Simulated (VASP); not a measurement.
# HoPd3 under changes of volume

One of the cells (17.179 Å³/atom); the others are scaled copies at fixed shape and fractional positions:

```xyz
4
Lattice="4.0959 0.0000 0.0000 0.0000 4.0959 0.0000 0.0000 0.0000 4.0959" Properties=species:S:1:pos:R:3 pbc="T T T"
Ho    0.0000    0.0000    0.0000
Pd    2.0480    2.0480    0.0000
Pd    2.0480    0.0000    2.0480
Pd    0.0000    2.0480    2.0480
```

```yaml
Program: VASP 6.6.1
Functional: PBE
Potentials_or_basis: VASP PAW PBE potentials, release 64 (Ho, Pd)
Cutoff: 520 eV
k_mesh: 7 × 7 × 7
Occupations: fermi-dirac, width 0.05 eV
Spin: collinear spin, ferromagnetic start
Starting_moments: "[4.0, 0.0, 0.0, 0.0] μB"
```

```tsv
volume (Å³/atom)	energy over the lowest point (meV/atom)	pressure (GPa)
15.832	81.59	16.8
16.169	50.58	12.7
16.506	27.64	9.1
17.179	34.00	3.0
17.516	?	?
17.853	0.00	-1.7
```

What does the run at 17.516 Å³/atom give?

Energy over the lowest point 30.24 meV/atom; pressure 0.5 GPa.

The energies don't lie on one smooth curve, so no fit is given. The run at 17.853 Å³/atom lies farthest off, from a change of basis, grid or state.

Energies are extrapolated to zero smearing.

Caveats: the magnetic or orbital state may not be the lowest; without U or exact exchange the f levels are misplaced, which can close gaps and shift moments and volumes.

Time and hardware: 6 timed runs behind this (PBE equation of state; inputs of 4 atoms) needed 2.7 to 4.5 min of wall time each (median 3.6 min), on one MPI rank of Intel Xeon 6975P-C (Granite Rapids). Launch command: `mpirun -np 1 vasp_std > vasp.out`. The hosts were shared with other jobs.
